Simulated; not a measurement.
# CsH: the band gap up the ladder of functionals

An exercise on one series of results from a longer session: the logs are not shown, and one member is left open.

The runs shown are made with an electronic-structure code. PAW datasets, plane waves. The values are computed, spin-unpolarised, and not measurements.

### The structure to begin with

The cell was relaxed beforehand with r2SCAN.

The symmetry is Pm-3m (No. 221, cubic); conventional cell a = 3.813 Å, 27.72 Å³ an atom. Cs has 8 H at 3.30 Å; H has 8 Cs at 3.30 Å.

Structure file:

```cif
data_structure
_symmetry_space_group_name_H-M 'Pm-3m'
_symmetry_Int_Tables_number 221
_cell_length_a 3.8131
_cell_length_b 3.8131
_cell_length_c 3.8131
_cell_angle_alpha 90.000
_cell_angle_beta 90.000
_cell_angle_gamma 90.000
_cell_volume 55.44
loop_
_atom_site_label
_atom_site_type_symbol
_atom_site_symmetry_multiplicity
_atom_site_Wyckoff_symbol
_atom_site_fract_x
_atom_site_fract_y
_atom_site_fract_z
_atom_site_occupancy
Cs1 Cs 1 a 0.00000 0.00000 0.00000 1
H1 H 1 b 0.50000 0.50000 0.50000 1
```

Set-up of the first run:

Contents of input.yaml:

```yaml
crystal:
  lattice:
    - [3.813066147, 0.0, 0.0]
    - [0.0, 3.813066147, 0.0]
    - [0.0, 0.0, 3.813066147]
  atoms:
    - { symbol: Cs, position: [0.0, 0.0, 0.0] }
    - { symbol: H, position: [0.5, 0.5, 0.5] }
kpoints:
  mp_grid: { grid: [6, 6, 6] }
  band_path:
    path:
      - [[0.0, 0.0, 0.0], [3.23690420886e-51, 0.5, 2.835971025439e-69], [0.5, 0.5, -3.367246322905e-35], [0.0, 0.0, 0.0], [0.5, 0.5, 0.5], [3.23690420886e-51, 0.5, 2.835971025439e-69]]
      - [[0.5, 0.5, 0.5], [0.5, 0.5, -3.367246322905e-35]]
    npoints: 10
hamiltonian:
  xc: pbe
scf:
  occupations: { method: fermi_dirac, width: 0.02 }
  n_extra_bands: 4
output:
  forces: true
  stress: true
  eigenvalues: true
```

Launch:

```bash
dft run input.yaml --threads 2 --pin off --max-ram 2211MiB --backend cpu --events-out ev --progress --plain --runs-dir out
```

Among the steps run: PBE bands along the symmetry lines; r2SCAN; Single point with HSE06; Single point with PBE+SOC; Single point with PBE0; LDA at the same geometry; One-shot GW from PBE; Quasiparticle levels, G0W0@PBE; DDH-PBE0; HSE06+SOC at the same geometry; Single point with Hartree-Fock; Single point with r2SCANh.

One table of the session follows, with a row left open; its other results are not shown here.

| level | gap (eV) |
| --- | --- |
| PBE | 2.68 |
| r2SCAN | 3.18 |
| HSE06 | 3.62 |
| PBE+SOC | 2.69 |
| PBE0 | ? |
| LDA | 2.31 |
| G0W0@PBE (165 empty bands) | 4.41 |
| G0W0@PBE (410 empty bands) | 4.44 |
| DDH-PBE0 | 4.48 |
| HSE06+SOC | 3.62 |
| Hartree-Fock | 10.00 |
| r2SCANh | 3.75 |

Estimate the missing values for PBE0.

**Answer.** gap (eV): 4.31. In the column «gap (eV)» it lies between r2SCANh (3.75) and G0W0@PBE (165 empty bands) (4.41).

Meshes: PBE 6×6×6, r2SCAN 6×6×6, HSE06 4×4×4, PBE+SOC 6×6×6, PBE0 4×4×4, LDA 6×6×6, DDH-PBE0 4×4×4, HSE06+SOC 4×4×4, Hartree-Fock 4×4×4, r2SCANh 4×4×4

Against G0W0@PBE, PBE is short by 1.76 eV, at 60 % of it, and r2SCAN 72 %. PBE0 lies 0.69 eV above HSE06, which differs from it by screening the long-range exchange. Hartree-Fock lies above G0W0@PBE by 5.6 eV. The levels disagree on whether the gap is direct. No extrapolation in bands, cutoff or mesh was made for G0W0.

Limits of these values: Warnings in the runs' records: stress scf threshold loose, stress exchange threshold loose.

Time and hardware: 12 timed runs behind this (inputs of 2 atoms) took 0.76 to 93 s of wall time each (median 19 s), on 2 threads of Arm Neoverse V1. For example: LDA single point, 0.76 s; PBE band structure, 1 s; r2SCAN single point, 1.8 s; HSE06 single point, 19 s; PBE0 single point, 19 s; r2SCANh single point, 25 s. Each time covers all that its run computed. The hosts were shared, and the program was a development build.
